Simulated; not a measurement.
Runs of the program on Zr2CN. The structure is trigonal, space group R-3m (No. 166). Conventional cell: a = 3.290 Å, b = 3.290 Å, c = 16.118 Å, α = 90.00°, β = 90.00°, γ = 120.00°. Zr (site symmetry 3m) is surrounded by 3 C at 2.32 Å and 3 N at 2.34 Å. N (site symmetry -3m) is surrounded by 6 Zr at 2.34 Å. C (site symmetry -3m) has 6 Zr at 2.32 Å as nearest neighbours. The cell comes from a database or a generator and needn't be the stable form of this composition.

```csv
task,level,spin,k mesh,cutoff (eV),points for each segment of the path,gap on the mesh (eV),pressure (GPa),V0 of scaled cells (Å³/atom),B0 (GPa),largest force (eV/Å)
phonons,PBEsol,off,8 × 8 × 8,420,-,none,-,-,-,-
equation of state,LDA,off,9 × 9 × 9,420,-,-,-,12.07,266,-
equation of state,r2SCAN,off,9 × 9 × 9,500,-,-,-,12.58,(a),-
band structure,PBEsol,"SOC, no magnetisation",9 × 9 × 9,420,14,none,-5.9,-,-,0.09
band structure,r2SCAN,off,9 × 9 × 9,500,14,none,-0.2,-,-,(b)
band structure,LDA,off,9 × 9 × 9,420,14,none,-10.3,-,-,0.11
```

Alike in all rows: potentials or basis built-in PAW; cell as given; smearing fermi-dirac 0.05 eV.

**Question.** Estimate the missing entries.

**Answer.** (a) 248; (b) 0.01.

Caveats: the PAW data sets come from PBE, with cores solved anew for the run's functional, which leaves a small shift of forces and pressure (some runs); the cell was scaled at fixed shape and fractional positions, which overstates the stiffness of a crystal with free parameters, most of all of layers and chains (some runs); the PAW data sets were made with another functional, which shifts forces and pressure a little (some runs).

A k mesh can miss the band edges, and rows without SOC leave out spin-orbit coupling on Zr.

A gap of «none» marks a metal or a gap under the smearing width.

Wall-clock times: LDA band structure (4 atoms), 6.3 s; r2SCAN band structure (4 atoms), 11 s; LDA equation of state (4 atoms), 22 s; PBEsol band structure with spin-orbit coupling (4 atoms), 41 s; r2SCAN equation of state (4 atoms), 51 s; PBEsol phonon run, 84 s. They ran on 2 threads of Intel Xeon Platinum 8259CL (Skylake/Cascade Lake). The times give a sense of scale, and aren't a controlled comparison. The hosts were shared, so the times are rough. The program was a development build.
